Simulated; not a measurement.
Crystal: KBr.

```
CELL_PARAMETERS angstrom
0.00000 3.30000 3.30000
3.30000 0.00000 3.30000
3.30000 3.30000 0.00000
ATOMIC_POSITIONS crystal
Br 0.50000 0.50000 0.50000
K 0.00000 0.00000 0.00000
```

Base run:

* Program: an electronic-structure code
* Functional: r2SCAN
* Potentials or basis: all-electron LAPW, scalar-relativistic
* Cutoff: 128 eV
* Density cutoff: 512 eV
* Basis error allowed: 0.001 eV/atom
* k mesh: 7 × 7 × 7
* Occupations: fermi-dirac, width 0.05 eV
* Spin: no spin polarisation

Its results: band gap on the k mesh 5.08 eV, direct; pressure 0.1 GPa.

After a change of settings the same cell gave: band gap on the k mesh 4.03 eV, direct; pressure -1.6 GPa. Which change was it?
A. functional from r2SCAN to PBEsol
B. functional from r2SCAN to LDA
C. functional from r2SCAN to PBE; occupations from fermi-dirac, width 0.05 eV to gaussian, width 0.016 eV
D. functional from r2SCAN to BLYP

B.

r2SCAN gives the wider gap, since meta-GGAs in the generalised Kohn-Sham scheme recover part of the derivative discontinuity.

Not every run made on this cell is shown here.

Timing: 5 timed runs behind this (inputs of 2 atoms) took 3.8 to 9.3 s of wall time each (median 4 s), on one thread of various Arm Neoverse and Intel Xeon processors. The hosts were shared with other jobs. The program was a development build.
